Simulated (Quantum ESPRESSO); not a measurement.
# TiW (Cmmm) in Quantum ESPRESSO: notebook, part 2 of 2

Quantum ESPRESSO 7.5. The steps go on from the part before.

### Step 3. Phonons, PBEsol, target pressure 40 GPa, at which the enthalpy is minimised

Input file pw.in:

```
&CONTROL
  calculation = 'scf'
  prefix = 'pwscf'
  outdir = './tmp'
  pseudo_dir = './pseudo'
  tprnfor = .true.
  tstress = .true.
  disk_io = 'low'
/
&SYSTEM
  ibrav = 0
  celldm(1) = 8
  nat = 2
  ntyp = 2
  ecutwfc = 56
  ecutrho = 448
  nbnd = 20
  occupations = 'smearing'
  smearing = 'mv'
  degauss = 0.01469973
/
&ELECTRONS
  conv_thr = 4d-10
  electron_maxstep = 120
  mixing_beta = 0.5
/
ATOMIC_SPECIES
W    183.8400 w_pbesol_v1.2.uspp.F.UPF
Ti    47.8670 ti_pbesol_v1.4.uspp.F.UPF
CELL_PARAMETERS alat
  0.3764630229636  -0.5325801764150   0.0000000000000
  0.3764630229636   0.5325801764150   0.0000000000000
  0.0000000000000   0.0000000000000   1.0554396311246
ATOMIC_POSITIONS crystal
W      0.5000000000    0.5000000000    0.5000000000
Ti     0.0000000000    0.0000000000    0.0000000000
K_POINTS automatic
7 7 4 0 0 0
```

Input file relax.in:

```
&CONTROL
  calculation = 'vc-relax'
  prefix = 'pwscf'
  outdir = './tmp'
  pseudo_dir = './pseudo'
  tprnfor = .true.
  tstress = .true.
  disk_io = 'low'
  nstep = 40
  forc_conv_thr = 0.0001
  etot_conv_thr = 1d-06
/
&SYSTEM
  ibrav = 0
  celldm(1) = 8
  nat = 2
  ntyp = 2
  ecutwfc = 56
  ecutrho = 448
  nbnd = 20
  occupations = 'smearing'
  smearing = 'mv'
  degauss = 0.01469973
/
&ELECTRONS
  conv_thr = 4d-10
  electron_maxstep = 120
  mixing_beta = 0.5
/
&IONS
  ion_dynamics = 'bfgs'
/
&CELL
  cell_dynamics = 'bfgs'
  press = 400
  press_conv_thr = 0.2
/
ATOMIC_SPECIES
W    183.8400 w_pbesol_v1.2.uspp.F.UPF
Ti    47.8670 ti_pbesol_v1.4.uspp.F.UPF
CELL_PARAMETERS alat
  0.3764630229636  -0.5325801764150   0.0000000000000
  0.3764630229636   0.5325801764150   0.0000000000000
  0.0000000000000   0.0000000000000   1.0554396311246
ATOMIC_POSITIONS crystal
W      0.5000000000    0.5000000000    0.5000000000
Ti     0.0000000000    0.0000000000    0.0000000000
K_POINTS automatic
7 7 4 0 0 0
```

Input file scf2.in:

```
&CONTROL
  calculation = 'scf'
  prefix = 'pwscf'
  outdir = './tmp'
  pseudo_dir = './pseudo'
  tprnfor = .true.
  tstress = .true.
  disk_io = 'low'
/
&SYSTEM
  ibrav = 0
  celldm(1) = 8
  nat = 2
  ntyp = 2
  ecutwfc = 56
  ecutrho = 448
  nbnd = 20
  occupations = 'smearing'
  smearing = 'mv'
  degauss = 0.01469973
/
&ELECTRONS
  conv_thr = 1d-13
  electron_maxstep = 120
  mixing_beta = 0.5
  startingpot = 'file'
  startingwfc = 'file'
/
ATOMIC_SPECIES
W    183.8400 w_pbesol_v1.2.uspp.F.UPF
Ti    47.8670 ti_pbesol_v1.4.uspp.F.UPF
CELL_PARAMETERS alat
  0.3499141875300  -0.5159697452467   0.0000000000000
  0.3499141875300   0.5159697452467   0.0000000000000
  0.0000000000000   0.0000000000000   0.9854226610782
ATOMIC_POSITIONS crystal
W      0.5000000000    0.5000000000    0.5000000000
Ti     0.0000000000    0.0000000000    0.0000000000
K_POINTS automatic
7 7 4 0 0 0
```

Input file ph.in:

```
phonons of TiW
&INPUTPH
  prefix = 'pwscf'
  outdir = './tmp'
  tr2_ph = 1d-18
  fildyn = 'dyn'
  niter_ph = 90
  alpha_mix(1) = 0.4
/
0.0000000000 0.0000000000 0.0000000000
```

Input file dynmat.in:

```
&INPUT
  fildyn = 'dyn'
  asr = 'crystal'
  filout = 'dynmat.disp'
  fileig = 'dynmat.eig'
/
```

Potentials or basis: GBRV 1.5 PBEsol.

On the command line:

```
OMP_NUM_THREADS=1 pw.x -in pw.in > pw.out
OMP_NUM_THREADS=1 pw.x -in relax.in > relax.out
OMP_NUM_THREADS=1 pw.x -in scf2.in > scf2.out
OMP_NUM_THREADS=1 ph.x -in ph.in > ph.out
OMP_NUM_THREADS=1 dynmat.x -in dynmat.in > dynmat.out
```

pw.out:

```text
This program is part of the open-source Quantum ESPRESSO suite
     for quantum simulation of materials; please cite
[... 9 lines left out ...]
     --------------------
     sticks:   dense  smooth     PW     G-vecs:    dense   smooth      PW
     Sum         917     467    143                34745    12243    2161

     Using Slab Decomposition

     bravais-lattice index     =            0
     lattice parameter (alat)  =       8.0000  a.u.
     unit-cell volume          =     216.6909 (a.u.)^3
     number of atoms/cell      =            2
     number of atomic types    =            2
     number of electrons       =        26.00
     number of Kohn-Sham states=           20
     kinetic-energy cutoff     =      56.0000  Ry
     charge density cutoff     =     448.0000  Ry
     scf convergence threshold =      4.0E-10
     mixing beta               =       0.5000
     number of iterations used =            8  plain     mixing
[... 280 lines left out ...]
    10.1653  13.7752  15.7974  18.1658  18.3080  18.5094  19.3468  20.7555
    20.8105  20.8491  21.4333  23.4463
[... 279 lines left out ...]
   -55.4155 -38.0739 -20.1693 -19.7853 -19.5810 -14.9054 -14.6089 -14.4258
    13.9977  15.0208  16.1964  16.4521  18.1137  19.0824  19.0944  19.7370
    22.0197  23.2849  23.5740  24.3995

     the Fermi energy is    17.8175 ev

!    total energy              =    -278.19600193 Ry
     estimated scf accuracy    <          1.4E-10 Ry
     smearing contrib. (-TS)   =      -0.00050210 Ry
     internal energy E=F+TS    =    -278.19549983 Ry

     The total energy is F=E-TS. E is the sum of the following terms:
     one-electron contribution =     -53.12375764 Ry
     hartree contribution      =      39.13511461 Ry
     xc contribution           =     -58.91632183 Ry
     ewald contribution        =    -205.29053497 Ry

     convergence has been achieved in  17 iterations

     negative rho (up, down):  6.723E-02 0.000E+00

     Forces acting on atoms (cartesian axes, Ry/au):

     atom    1 type  1   force =     0.00000000    0.00000000    0.00000000
     atom    2 type  2   force =     0.00000000    0.00000000    0.00000000

     Total force =     0.000000     Total SCF correction =     0.000000

     Computing stress (Cartesian axis) and pressure

     negative rho (up, down):  6.723E-02 0.000E+00
          total   stress  (Ry/bohr**3)                   (kbar)     P=      -54.39
  -0.00051521  -0.00000000   0.00000000          -75.79       -0.00        0.00
  -0.00000000  -0.00021415   0.00000000           -0.00      -31.50        0.00
   0.00000000   0.00000000  -0.00037983            0.00        0.00      -55.87

=------------------------------------------------------------------------------=
   JOB DONE.
=------------------------------------------------------------------------------=
```

What came out:

```
Free energy                            : -3784.6042 eV
Relaxed volume                         : 13.50 Å³/atom
Relaxed cell                           : a = 2.639 Å, b = 2.639 Å, c = 4.172 Å, α = 90.00°, β = 90.00°, γ = 111.71°
Space group after relaxing (to 0.05 Å) : Cmmm (No. 65)
Pressure after relaxing                : 40.1 GPa
Band gap on the k mesh                 : none (metal or under the smearing width)
Highest phonon frequency at Γ          : 349 cm⁻¹
```

Step by step:
| step | energy change (eV) | largest force (eV/Å) | pressure (GPa) | volume (Å³) |
| --- | --- | --- | --- | --- |
| 1 | 0.0000 | 0.0000 | -5.44 | 32.11 |
| 2 | 1.0479 | 0.0000 | 67.44 | 25.23 |
| 3 | 0.3544 | 0.0000 | 35.18 | 27.41 |
| 4 | 0.4302 | 0.0000 | 39.37 | 27.06 |
| 5 | 0.4558 | 0.0000 | 40.67 | 26.95 |
| 6 | 0.4494 | 0.0000 | 40.29 | 26.98 |
| 7 | 0.4444 | 0.0000 | 40.01 | 27.00 |
| 8 | 0.4438 | 0.0000 | 39.98 | 27.00 |
| 9 | 0.4441 | 0.0000 | 39.99 | 27.00 |

Final structure:
```xyz
2
Lattice="1.4813 -2.1843 0.0000 1.4813 2.1843 0.0000 0.0000 0.0000 4.1717" Properties=species:S:1:pos:R:3 pbc="T T T"
W     1.4813    0.0000    2.0859
Ti    0.0000    0.0000    0.0000
```

Phonon frequencies in cm⁻¹ (negative: imaginary):
| q point | frequencies |
| --- | --- |
| (0.000, 0.000, 0.000) | -7 -7 -7 178 250 349 |

Optical modes at Γ, degenerate ones joined:
| cm⁻¹ | components | symmetry | active in |
| --- | --- | --- | --- |
| 178 | 1 | B3u | IR |
| 250 | 1 | B2u | IR |
| 349 | 1 | B1u | IR |

Caveat: the k mesh is coarse; the mesh is thin for the phonons of a metal; the volume moved by over 15 % at a fixed basis, so the end points are rough; the cell is more than 3 GPa from zero pressure, which shifts response properties. The run has no spin-orbit coupling, so splittings on W are missing.
